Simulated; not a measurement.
Level of theory: DFT PBE, scalar-relativistic, plane waves, PAW. Settings: cutoff 420 eV, Γ-centred meshes no coarser than 0.19 Å⁻¹ for metals and 0.3 Å⁻¹ for insulators (2π included), Gaussian smearing.

These are static lattice energies at zero pressure. Larger cells and other orderings weren't all tried, so the list isn't exhaustive. The k mesh leaves about 4 meV/atom of noise in metals. Spin–orbit coupling is left out. No run is spin-polarised.

4 distinct structures were compared, and only named types are asked about.

Task: Which is lower for Sb₂Au, the pyrite or the fluorite structure, and by how much?

Result: The pyrite structure, by 129 meV/atom. It takes 26.0 Å³/atom against 27.2.

Cost: 9 of the runs behind this (PBE cell relaxation) took 6.2 s to 4.1 min of wall time each (median 28 s), on 1 to 2 threads of various Arm Neoverse and Intel Xeon processors (where recorded). Some shared hosts; development build.
